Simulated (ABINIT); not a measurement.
The system is CsCdF3.

```
Cs Cd F
1.0
     4.48681    0.00000    0.00000
     0.00000    4.48681    0.00000
     0.00000    0.00000    4.48681
Cs Cd F
1 1 3
Direct
  0.00000 0.00000 0.00000
  0.50000 0.50000 0.50000
  0.50000 0.50000 0.00000
  0.50000 0.00000 0.50000
  0.00000 0.50000 0.50000
```

The cell is a database's computed one.

| Item | Value |
| --- | --- |
| Program | ABINIT 10.8.3 (patched build) |
| Task | single point |
| Functional | PBE |
| Potentials or basis | JTH PAW PBE v2.0 |
| Cutoff | 626 eV |
| k mesh | 6 × 6 × 6 |
| Occupations | fermi-dirac, width 0.05 eV |
| Spin | no spin polarisation |

On this cell: pressure 2.3 GPa; largest force zero by symmetry; band gap on the k mesh 3.33 eV, indirect (least direct gap 4.46 eV).

The same run follows on a disturbed copy (atoms moved at random, drawn with an rms of 0.05 Å):

```
Cs Cd F
1.0
     4.48681    0.00000    0.00000
     0.00000    4.48681    0.00000
     0.00000    0.00000    4.48681
Cs Cd F
1 1 3
Direct
  0.99726 0.00089 0.99908
  0.49580 0.49417 0.51025
  0.50178 0.50288 0.99232
  0.49689 0.00167 0.48759
  0.01854 0.50760 0.50898
```

Task: What changes?

Result: The energy moves by +14.6 meV/atom; pressure 2.9 GPa; largest force 0.957 eV/Å; band gap on the k mesh 3.32 eV, indirect (least direct gap 4.46 eV).

Forces in eV/Å, atoms in the order of the input:
```
Cs   0.016 -0.017  0.041
Cd   0.714  0.232 -0.594
F    0.077 -0.005  0.600
F    0.084 -0.184  0.029
F   -0.891 -0.027 -0.076
```

Stress tensor (GPa, compression positive):
```
 3.33 -0.08  0.06
-0.08  2.48  0.08
 0.06  0.08  3.01
```

Caveats: spin-orbit coupling is left out, which moves the levels of the heavy elements.

A k mesh can miss the band edges.

Of two timed runs behind this (PBE single point; inputs of 5 atoms), the shorter took 94 s of wall time and the longer 8 min, on one thread of Arm Neoverse V2. Launch command: `abinit run.abi > log 2>&1`. The hosts were shared, so the times are rough.
